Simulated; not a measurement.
Crystal: GdRh.

```xyz
2
Lattice="3.4350 0.0000 0.0000 0.0000 3.4350 0.0000 0.0000 0.0000 3.4350" Properties=species:S:1:pos:R:3 pbc="T T T"
Gd    0.0000    0.0000    0.0000
Rh    1.7175    1.7175    1.7175
```

```yaml
Program: an electronic-structure code
Task: single point
Functional: PBE
Potentials_or_basis: built-in PAW
Cutoff: "420 eV (not typed: the program's choice for these potentials)"
k_mesh: 8 × 8 × 8
Occupations: fermi-dirac, width 0.05 eV
Spin: collinear spin, ferromagnetic start
Starting_moments: "[7.0, 0.6] μB"
```

On this cell: pressure 2.7 GPa; largest force zero by symmetry; net moment 7.00 μB per cell; site moments Gd +6.96; Rh -0.11 μB; band gap on the k mesh none (metal or under the smearing width).

The same run follows on a disturbed copy (atoms moved at random, drawn with an rms of 0.05 Å):

```
CELL_PARAMETERS angstrom
3.43500 0.00000 0.00000
0.00000 3.43500 0.00000
0.00000 0.00000 3.43500
ATOMIC_POSITIONS crystal
Gd 0.00104 0.01070 0.99252
Rh 0.50605 0.50025 0.49973
```

Question: What changes?

Answer: The energy (extrapolated to zero smearing) moves by +1.8 meV/atom; pressure 2.8 GPa; largest force 0.151 eV/Å; net moment 7.00 μB per cell; site moments Gd +6.95; Rh -0.11 μB; band gap on the k mesh none (metal or under the smearing width).

Forces in eV/Å, atoms in the order of the input:
```
Gd   0.055 -0.116  0.080
Rh  -0.055  0.116 -0.080
```

Caveats: spin-orbit coupling is left out, which moves the levels of the heavy elements; without U or exact exchange the f levels are misplaced, which can shift volumes; the starting moments weren't kept.

Run times: of two timed runs behind this (PBE single point; inputs of 2 atoms), the shorter took 7 s of wall time and the longer 45 s, on 2 threads of Intel Xeon at 2.7 GHz. Launch command: `dft run input.yaml --threads 2 --pin off --max-ram 5120MiB --backend cpu --events-out ev --progress --plain --runs-dir out`. The hosts were shared with other jobs. The program was a development build.
